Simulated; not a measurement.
The cell is COD entry 4343683, as deposited and not checked against the literature; nothing was relaxed. The listed cell was then made from it by scaling, straining or moving an atom.

ScCl: DFT, PBEsol, PAW with the program's default frozen-core files, scalar-relativistic. What sets it apart from a plain run of this crystal: equal xy, yz and zx engineering shear strains of +2 %.

Command: `dft run input.yaml --threads 1 --pin off --max-ram 4096MiB --backend cpu --events-out ev --progress --plain --runs-dir out` The run took 26 s on 1 thread of Intel(R) Xeon(R) 6975P-C (Granite Rapids), with other jobs on the host, peak memory 1 GiB.

```yaml
crystal:
  lattice:
    - [1.8355598089, 1.1089675222, 8.9307207003]
    - [-1.6374418247, 1.0742375058, 8.895990684]
    - [0.0689819157, -1.9161051281, 8.8832786157]
  atoms:
    - { symbol: Sc, position: [0.2137, 0.2137, 0.2137] }
    - { symbol: Sc, position: [0.7863, 0.7863, 0.7863] }
    - { symbol: Cl, position: [0.3914, 0.3914, 0.3914] }
    - { symbol: Cl, position: [0.6086, 0.6086, 0.6086] }
kpoints:
  mp_grid: { grid: [10, 10, 10] }
scf:
  occupations: { method: fermi_dirac, width: 0.02 }
hamiltonian:
  xc: pbesol
  pseudopotentials: { kind: paw }
output:
  forces: true
  stress: true
  eigenvalues: true
  efg: { contact_densities: true }
```

Output (standing set-up lines are left out):

```
basis.fft_grid_basis auto: the FFT boxes are laid along the combinations [[1, -1, 0], [0, 1, -1], [0, 0, 1]] of the cell's own vectors, 3.473, 3.443 and 9.088 Å long. The dense box has 24×24×64 points. Along the cell's own vectors, as sized, it would have 64×64×64, 7.11 times as many. basis.fft_grid_basis: typed keeps the cell's own vectors: state it where this run's energies or levels are differenced outside the engine with another run's, or held beside a run that keeps those vectors.
Crystal: 4 atoms, lattice volume = 92.974 Å³
Basis set: ecut = 420 eV, 1803 PW (Γ), FFT grids on a1−a2, a2−a3, a3, exchange–correlation on 48×48×128 points (8 copies of the dense FFT grid, shifted against one another)
Symmetry: 2 space group operations
Space group: P-1 (ITA 2), of the structure as read, at distance tolerance 4.5e-5 Å
k-points: 504 of 1000
SCF iter   1: F=—  HF=-6350.059557 eV  |F-HF|=—  |Δ(HF+E_count)|=         —  Δρ=4.66e-3  dr2=3.32e-2  ethr=1.77e-3  ⟨swp⟩=4.8  Hψ=48889  notcnv=0
preconditioner: auto → LDOS  [metal: Δε(μ)=0.000 eV  Ē_g=7.782 eV  σ=0.020 eV  W_gap=0.00  n_scr=24 (ndim 8)  ℏωp=17.2 eV  f_vac=0.038  D(μ)=13.09/eV (n_scr^D=198)  β→1.0]
SCF iter   2: F=—  HF=-6350.053879 eV  |F-HF|=—  |Δ(HF+E_count)|=   5.68e-3  Δρ=2.44e-3  dr2=4.81e-3  ethr=9.23e-5  ⟨swp⟩=2.3  Hψ=23343  notcnv=0
SCF iter   3: F=—  HF=-6350.052706 eV  |F-HF|=—  |Δ(HF+E_count)|=   1.17e-3  Δρ=7.58e-4  dr2=1.60e-3  ethr=1.34e-5  ⟨swp⟩=2.0  Hψ=21179  notcnv=0
SCF iter   4: F=—  HF=-6350.052570 eV  |F-HF|=—  |Δ(HF+E_count)|=   1.36e-4  Δρ=4.20e-4  dr2=5.54e-4  ethr=4.44e-6  ⟨swp⟩=2.5  Hψ=16913  notcnv=0
SCF iter   5: F=—  HF=-6350.052480 eV  |F-HF|=—  |Δ(HF+E_count)|=   8.95e-5  Δρ=1.99e-4  dr2=1.40e-4  ethr=1.54e-6  ⟨swp⟩=2.9  Hψ=19247  notcnv=0
SCF iter   6: F=—  HF=-6350.052459 eV  |F-HF|=—  |Δ(HF+E_count)|=   2.15e-5  Δρ=4.46e-5  dr2=7.11e-6  ethr=3.89e-7  ⟨swp⟩=2.0  Hψ=14130  notcnv=0
SCF iter   7: F=—  HF=-6350.052442 eV  |F-HF|=—  |Δ(HF+E_count)|=   1.67e-5  Δρ=2.14e-5  dr2=3.51e-7  ethr=1.98e-8  ⟨swp⟩=2.0  Hψ=15390  notcnv=0
SCF iter   8: F=-6350.052442 eV  HF=-6350.052442 eV  |F-HF|=5.78e-10  |Δ(HF+E_count)|=   3.72e-9  Δρ=5.99e-6  dr2=1.99e-8  ethr=2.78e-10  ⟨swp⟩=5.4  Hψ=46663  notcnv=0
SCF 1 converged in 8 iterations: F = -6350.052442 eV  dr2 = 1.99e-8
  greatest PAW one-centre occupation: 0.998 electrons in one spin orbital (limit 2), on the Sc atom at site 1 (counted from 0), in its partial waves of l = 0
SCF converged after 8 iterations
Free energy (F): -6350.052442 eV
Harris-Foulkes:  -6350.052442 eV  (|F-HF|=5.78e-10)
Internal energy: -6350.034812 eV  (E = F + TS)
E sigma→0 (E₀):  -6350.043627 eV
Entropy (-TS):   -0.017630 eV (-4.407 meV/atom)
Fermi energy:    7.358576 eV
--- Per-component energies (eV) ---
  E_band       = -397.498774
  E_kinetic    = 843.171255
  E_local      = -2565.567261  (includes V_loc(G=0)·N_el)
  E_nonlocal   = 224.394936
  E_hartree    = 912.978514
  E_xc         = -418.776672
  E_vxc        = -500.065593  (∫ρ·V_xc dr)
  E_paw        = -3146.982512  (= ΣΔE_a)
  E_vpaw       = -225.389907  (= ΣTr[D̂ρ^β])
  E_aug_tail   = 0.000208  (compensation charges beyond the density's cutoff)
  E_ewald      = -2199.668194
  E_core_change = 0.414914  (= ΣΔE_core)
  E_smearing   = -0.017630  (= −TS)
  E_closure    = -0.000000  (closes the sum)
  Σ components = -6350.052442   (vs F -6350.052442, Δ=0.00e0)
--- Forces (eV/Å), atoms counted from 1 ---
  atom   1  Sc     0.02128499     0.02333647     0.41095191
  atom   2  Sc    -0.02128499    -0.02333647    -0.41095191
  atom   3  Cl     0.02352451     0.05948871     0.41164455
  atom   4  Cl    -0.02352451    -0.05948871    -0.41164455
  max |Σ_I F_I| component: 0.00e0 eV/Å
--- Stress (GPa, compression-positive) ---
       -1.255217      -0.257570      -0.210547
       -0.257570      -2.005361      -0.556643
       -0.210547      -0.556643      -1.735310
  P = ⅓ Tr σ = -1.6653 GPa (-16.653 kbar)
--- PAW observables at the nuclei: V_zz in 10²¹ V/m², potentials from the cell's mean, atoms counted from 1 ---
  atom   1  Sc V_zz =    -1.829340   η = 0.4756   by run symmetry: allowed
            electrostatic potential = -2366.214432 V   contact ρ = 48427.109908 e/Å³
  atom   2  Sc V_zz =    -1.829340   η = 0.4756   by run symmetry: allowed
            electrostatic potential = -2366.214432 V   contact ρ = 48427.109908 e/Å³
  atom   3  Cl V_zz =    +1.143347   η = 0.2965   by run symmetry: allowed
            electrostatic potential = -1775.000986 V   contact ρ = 24018.161994 e/Å³
  atom   4  Cl V_zz =    +1.143347   η = 0.2965   by run symmetry: allowed
            electrostatic potential = -1775.000986 V   contact ρ = 24018.161994 e/Å³
--- Band table (eV; the first three rows and the last of 504) ---
  k-point 0: bands = ["-42.1123", "-42.0775", "-20.9241", "-20.7558", "-20.7496", "-20.7274", "-20.7229", "-20.7052", "-9.4562", "-9.2592", "1.1698", "2.3440", "3.5874", "3.6748", "3.7043", "3.8076", "5.2258", "7.5904", "8.7087", "8.8909", "8.9492", "9.2098"]
  k-point 1: bands = ["-42.1097", "-42.0763", "-20.9173", "-20.7844", "-20.7556", "-20.7399", "-20.7165", "-20.7084", "-9.4061", "-9.2184", "1.2770", "2.3925", "3.3506", "3.3892", "3.5798", "3.6809", "5.4110", "7.5241", "8.5800", "8.8400", "9.0077", "9.2738"]
  k-point 2: bands = ["-42.1028", "-42.0735", "-20.9017", "-20.8382", "-20.7837", "-20.7680", "-20.7191", "-20.7076", "-9.2708", "-9.1096", "1.5568", "2.4546", "2.6531", "2.7388", "3.4254", "3.5495", "5.7219", "7.3959", "8.1594", "8.9281", "8.9924", "9.4467"]
  k-point 503: bands = ["-42.1123", "-42.0775", "-20.9240", "-20.7558", "-20.7496", "-20.7275", "-20.7229", "-20.7052", "-9.4427", "-9.2738", "1.4295", "1.9229", "3.6171", "3.6443", "3.7302", "3.7807", "5.6748", "7.2666", "8.6900", "8.8718", "8.9618", "9.2446"]
```
